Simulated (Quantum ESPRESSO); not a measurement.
Something may be wrong with this Quantum ESPRESSO 7.5 calculation of Fe2O3.

pw.in

```
&CONTROL
  calculation = 'scf'
  prefix = 'pwscf'
  outdir = './tmp'
  pseudo_dir = './pseudo'
  tprnfor = .true.
  tstress = .true.
  disk_io = 'low'
/
&SYSTEM
  ibrav = 0
  nat = 10
  ntyp = 2
  ecutwfc = 36
  ecutrho = 216
  nbnd = 67
  occupations = 'fixed'
  nspin = 2
  starting_magnetization(1) = 0.1875
  starting_magnetization(2) = 0
  tot_magnetization = 12
  vdw_corr = 'xdm'
/
&ELECTRONS
  conv_thr = 2d-09
  electron_maxstep = 60
  mixing_beta = 0.3
/
ATOMIC_SPECIES
Fe    55.8450 Fe.GGA_PBE-JTH.UPF
O     15.9990 O.GGA_PBE-JTH.UPF
CELL_PARAMETERS angstrom
   4.3864340000   -2.5210460000   -0.0598210000
   4.3610880000    2.4771380000    0.0719920000
  -2.9080130000    0.1346190000    4.6044660000
ATOMIC_POSITIONS crystal
Fe     0.8552700000    0.3552700000    0.0658100000
Fe     0.6447300000    0.1447300000    0.4341900000
Fe     0.1447300000    0.6447300000    0.9341900000
Fe     0.3552700000    0.8552700000    0.5658100000
O      0.7570000000    0.9450000000    0.7520000000
O      0.0550000000    0.2430000000    0.7480000000
O      0.2430000000    0.0550000000    0.2480000000
O      0.9450000000    0.7570000000    0.2520000000
O      0.4410000000    0.5590000000    0.7500000000
O      0.5590000000    0.4410000000    0.2500000000
K_POINTS automatic
3 3 2
```

Potentials or basis: JTH 2.0 PBE.

Launch:

```bash
$ OMP_NUM_THREADS=1 pw.x -in pw.in > pw.out
```

pw.out:

```text
This program is part of the open-source Quantum ESPRESSO suite
     for quantum simulation of materials; please cite
         "P. Giannozzi et al., J. Phys.:Condens. Matter 21 395502 (2009);
         "P. Giannozzi et al., J. Phys.:Condens. Matter 29 465901 (2017);
         "P. Giannozzi et al., J. Chem. Phys. 152 154105 (2020);
     in publications or presentations arising from this work. More details at

 %%%%%%%%%%%%%%%%%%%%%%%%%%%%%%%%%%%%%%%%%%%%%%%%%%%%%%%%%%%%%%%%%%%%%%%%%%%%%%
     Error in routine card_kpoints (1):
      end of file while reading automatic k points
 %%%%%%%%%%%%%%%%%%%%%%%%%%%%%%%%%%%%%%%%%%%%%%%%%%%%%%%%%%%%%%%%%%%%%%%%%%%%%%

     stopping ...
```

Question: What happened, and what is wrong with the input?

Answer: The input was rejected before any iteration. The input holds a flaw that was put in on purpose: k-point card without the shift.

The Quantum ESPRESSO run behind this (10 atoms in its input) lasted 0.02 s of wall time on one thread of Arm Neoverse V1. The host was shared, so the time is rough.
